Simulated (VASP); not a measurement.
SrAlSi: single point with SCAN

The system is SrAlSi.

```xyz
3
Lattice="4.5779 0.0000 0.0000 -2.2890 3.9646 0.0000 0.0000 0.0000 5.1486" Properties=species:S:1:pos:R:3 pbc="T T T"
Sr    0.0000    0.0000    0.0000
Si    0.0000    2.6431    2.5743
Al    2.2890    1.3215    2.5743
```

Measurements of this composition are mostly on another form, of space group No. 191.

The cell isn't the ideal one: volume scaled by 1.25.

| Quantity | Value |
| --- | --- |
| Program | VASP 6.6.1 |
| Task | single point |
| Functional | SCAN |
| Potentials or basis | VASP PAW PBE potentials, release 64 (Sr_sv, Si, Al) |
| Cutoff | 520 eV |
| k mesh | 7 × 7 × 6 |
| Occupations | methfessel-paxton, width 0.1 eV |
| Spin | no spin polarisation |

```
Pressure               : -8.3 GPa
Band gap on the k mesh : none (metal or under the smearing width)
```

Stress tensor (GPa, compression positive):
```
-9.58  0.00  0.00
 0.00 -9.58  0.00
 0.00  0.00 -5.60
```

Levels at points of the mesh, in eV from the Fermi level:
```csv
k point,band 5,band 6,band 7,band 8,band 9,band 10,band 11,band 12
"(0.00, 0.00, 0.00)",-9.45,-1.91,-1.44,-1.44,-0.72,0.33,2.25,2.25
"(0.00, 0.00, 0.50)",-9.13,-3.90,-1.20,-1.20,0.09,1.36,1.36,2.61
```

It took 5 min on 1 thread of AMD EPYC 7R13 Processor (Zen 3), with other jobs on the host, peak memory 0.21 GiB.

Caveat: the PAW data sets were made with another functional, which shifts forces and pressure a little.
